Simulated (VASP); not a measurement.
# Assorted systems: G0W0 in imaginary time

PBE, GW, VASP 6.6.1. GW scheme: G0W0 low-scaling; Iterations: 1; Empty bands, in units of the plane waves under the response cutoff: 1; Frequency points: 12. Cutoff, mesh and other numerical settings are chosen for each system.

| System | Space group | k mesh | Response cutoff (eV) | Quasiparticle gap on the mesh (eV) | Gap of the starting point on the mesh (eV) | Quasiparticle gap at the zone centre (eV) | Starting gap at the zone centre (eV) |
|---|---|---|---|---|---|---|---|
| C | Fd-3m | 2 × 2 × 2 | 100 | 5.08 | 4.56 | 6.79 | 5.50 |
| BN | R3m | 4 × 4 × 4 | 200 | 6.48 | 4.84 | 7.90 | 6.46 |
| BN | P6_3mc | 3 × 3 × 2 | 200 | 6.63 | 5.15 | 10.33 | 8.28 |
| Cu₃N | Pm-3m | 3 × 3 × 3 | 130 | 2.52 | 1.61 | 3.75 | 2.79 |
| GaN | P6_3mc | 3 × 3 × 2 | 160 | 2.97 | 1.94 | 2.97 | 1.94 |
| MgO | P6_3mc | 3 × 3 × 2 | 160 | 5.56 | 3.46 | 5.56 | 3.46 |
| MgO | P6_3/mmc | 3 × 3 × 2 | 160 | 5.59 | 3.44 | 5.59 | 3.44 |
| Si | Fd-3m | 2 × 2 × 2 | 100 | 1.00 | 0.61 | 3.05 | 2.44 |

Over these 8 rows, starting gap at the zone centre rises as quasiparticle gap at the zone centre rises (rank correlation 0.98).

Limits: The gaps are those between levels on the mesh, so band edges that lie off it aren't seen; not each row is the stable structure of its compound or element; with meshes this small the screening of crystals with small gaps comes out far too strong, so their corrections aren't converged.

## Input for BN (R3m)

INCAR.step1:
```
SYSTEM = BN
PREC = Accurate
ENCUT = 500
ISMEAR = 0
SIGMA = 0.05
LASPH = .TRUE.
LREAL = .FALSE.
GGA = PE
ALGO = Normal
EDIFF = 1E-8
NELM = 150
LWAVE = .TRUE.
LCHARG = .FALSE.
KPAR = 4
```

INCAR.step2, as INCAR.step1 but for:
```
- ALGO = Normal
- NELM = 150
+ ALGO = Exact
+ NELM = 1
+ ISTART = 1
+ NBANDS = 120
+ LOPTICS = .TRUE.
```

INCAR.step3:
```
SYSTEM = BN
PREC = Accurate
ENCUT = 500
ISMEAR = 0
SIGMA = 0.05
LASPH = .TRUE.
LREAL = .FALSE.
GGA = PE
ALGO = G0W0R
NBANDS = 120
NBANDSGW = 8
ENCUTGW = 200
NOMEGA = 12
PRECFOCK = Fast
ISTART = 1
LWAVE = .FALSE.
LCHARG = .FALSE.
MAXMEM = 1800
LFOCKSTD = .TRUE.
```

KPOINTS:
```
k-points
0
Gamma
  4 4 4
```

POSCAR:
```
BN
1.0
    1.2511217832      0.7223354983      3.3729344033
   -1.2511217832      0.7223354983      3.3729344033
    0.0000000000     -1.4446709966      3.3729344033
N B
1 1
Direct
    0.6672382000      0.6672382000      0.6672382000
    0.0003288000      0.0003288000      0.0003288000
```

Commands (each step's output is kept before the next begins):
```
cat potpaw_PBE.64/N_GW/POTCAR potpaw_PBE.64/B_GW/POTCAR > POTCAR
cp INCAR.step1 INCAR
mpirun -np 4 vasp_std > vasp.out
cp INCAR.step2 INCAR
mpirun -np 4 vasp_std > vasp.out
cp INCAR.step3 INCAR
mpirun -np 4 vasp_std > vasp.out
```

Timing: 8 timed runs behind this (inputs of 2 to 4 atoms) took 11 s to 5.1 min of wall time each (median 2.8 min), on 4 MPI ranks of various AMD EPYC and Intel Xeon processors. The hosts were shared, so the times are rough.
